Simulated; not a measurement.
Density of states of CoGe (P2_13, a = 4.580 Å, b = 4.580 Å, c = 4.580 Å, α = 90.00°, β = 90.00°, γ = 90.00°), in states per eV and primitive cell, averaged over bins of 0.3 eV. Theory: DFT r2SCAN, scalar-relativistic, plane waves, PAW.

Cutoff 500 eV; k points 8×8×8 on the computed 8-atom cell (Γ-centred); Gaussian smearing, width 0.10 eV; no spin polarisation.

The cell is relaxed at this level. The states (both spins) are summed by tetrahedra on a 12×12×12 mesh at the self-consistent density. Energies are bin centres; the table starts no lower than −8 eV and ends at 6 eV, or lower where the solved bands end.

It is a metal at this level.

```tsv
E − E_F (eV)	total	Co 3d	Ge 4p	Ge 4s	Co 4s
-7.90	0.89	0.18	0.11	0.55	0.04
-7.60	0.06	0.00	0.04	0.00	0.01
-7.30	0.86	0.08	0.58	0.04	0.14
-7.00	1.07	0.13	0.70	0.07	0.14
-6.70	1.33	0.20	0.85	0.11	0.16
-6.40	1.89	0.34	1.18	0.15	0.19
-6.10	3.29	0.68	2.05	0.21	0.29
-5.80	2.59	0.63	1.49	0.21	0.21
-5.50	2.92	0.75	1.69	0.21	0.23
-5.20	2.54	0.61	1.58	0.16	0.14
-4.90	3.62	1.06	2.02	0.28	0.19
-4.60	3.02	1.07	1.52	0.23	0.14
-4.30	3.53	1.40	1.75	0.20	0.13
-4.00	4.11	1.88	1.85	0.22	0.08
-3.70	3.69	2.05	1.33	0.17	0.08
-3.40	5.23	3.29	1.57	0.14	0.13
-3.10	7.00	4.71	1.73	0.24	0.15
-2.80	7.69	5.46	1.62	0.24	0.15
-2.50	17.59	14.06	2.47	0.15	0.31
-2.20	10.56	8.88	1.22	0.07	0.12
-1.90	8.83	7.54	0.93	0.07	0.06
-1.60	7.37	6.85	0.35	0.03	0.02
-1.30	12.85	12.21	0.35	0.06	0.03
-1.00	13.34	12.74	0.33	0.07	0.02
-0.70	8.36	7.65	0.43	0.10	0.03
-0.40	8.23	7.63	0.42	0.08	0.03
-0.10	5.30	4.62	0.50	0.09	0.03
0.20	1.47	1.23	0.16	0.07	0.01
0.50	4.06	2.99	0.66	0.31	0.03
0.80	3.51	2.29	0.78	0.32	0.05
1.10	3.98	2.50	0.81	0.56	0.05
1.40	3.15	1.71	0.82	0.48	0.07
1.70	3.73	1.81	1.09	0.64	0.11
2.00	3.79	1.60	1.26	0.64	0.16
2.30	2.99	1.11	1.10	0.54	0.14
2.60	2.86	0.97	1.15	0.47	0.16
2.90	4.14	1.23	1.83	0.53	0.35
3.20	2.54	0.67	1.21	0.32	0.21
3.50	2.68	0.62	1.34	0.29	0.26
3.80	3.27	0.67	1.62	0.31	0.42
4.10	3.06	0.56	1.56	0.24	0.43
4.40	3.72	0.62	1.95	0.26	0.53
4.70	2.96	0.42	1.58	0.19	0.45
5.00	3.33	0.41	1.79	0.22	0.52
5.30	2.91	0.33	1.60	0.14	0.47
5.60	3.38	0.36	1.93	0.14	0.50
```

The columns after the total are the main Löwdin projections on the occupied valence shells of the potentials; 2 others are left out. The rest of the total lies in those, in shells that are empty in the free atom, which aren't projected, and between the atoms.

A ferromagnetic start lost its moments in a first run, so spin was left out; other magnetic orders weren't tried.

Whether CoGe exists in this form wasn't checked.

Timing: 3 timed runs behind this (inputs of 2 to 8 atoms) took 4.8 s to 2.1 min of wall time each, on 1 to 2 threads of Intel Xeon 6975P-C (Granite Rapids), where recorded. Some hosts were shared, so the times are rough. The program was a development build.
